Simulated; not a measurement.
Crystal: H4C.

```
C H
1.0
    -2.47892    2.47892    2.47892
     2.47892   -2.47892    2.47892
     2.47892    2.47892   -2.47892
C H
1 4
Direct
  0.00000 0.00000 0.00000
  0.25369 0.25369 0.25369
  0.00000 0.74631 0.00000
  0.74631 0.00000 0.00000
  0.00000 0.00000 0.74631
```

The cell comes from a database or a generator and needn't be the stable form of this composition.

* Program: an electronic-structure code
* Task: single point
* Functional: PBE
* Potentials or basis: built-in PAW
* Cutoff: 420 eV (not typed: the program's choice for these potentials)
* k mesh: 8 × 8 × 8
* Occupations: fermi-dirac, width 0.05 eV
* Spin: no spin polarisation

On this cell: pressure 0.9 GPa; largest force 0.212 eV/Å; band gap on the k mesh 7.70 eV, direct.

The same run follows on a disturbed copy (atoms moved at random, drawn with an rms of 0.05 Å):

```
C H
1.0
    -2.47892    2.47892    2.47892
     2.47892   -2.47892    2.47892
     2.47892    2.47892   -2.47892
C H
1 4
Direct
  0.99832 0.00061 0.00304
  0.25435 0.24300 0.25988
  0.99390 0.74863 0.00755
  0.74226 0.00347 0.00791
  0.00012 0.00789 0.74356
```

**Question.** What changes?

**Answer.** The energy moves by +6.8 meV/atom; pressure -0.5 GPa; largest force 1.039 eV/Å; band gap on the k mesh 7.46 eV, direct.

Forces in eV/Å, atoms in the order of the input:
```
C   -0.094 -1.024  0.148
H    0.348  0.111  0.367
H   -0.491  0.086 -0.236
H   -0.232  0.209  0.349
H    0.469  0.618 -0.628
```

Stress tensor (GPa, compression positive):
```
 0.25 -0.62  2.58
-0.62 -0.99  0.76
 2.58  0.76 -0.62
```

A k mesh can miss the band edges.

Of two timed runs behind this (PBE single point; inputs of 5 atoms), the shorter took 0.86 s of wall time and the longer 4.1 s, on 2 threads of Intel Xeon at 2.8 GHz (Skylake/Cascade Lake). Launch command: `dft run input.yaml --threads 2 --pin off --max-ram 5120MiB --backend cpu --events-out ev --progress --plain --runs-dir out`. The hosts were shared with other jobs. The program was a development build.
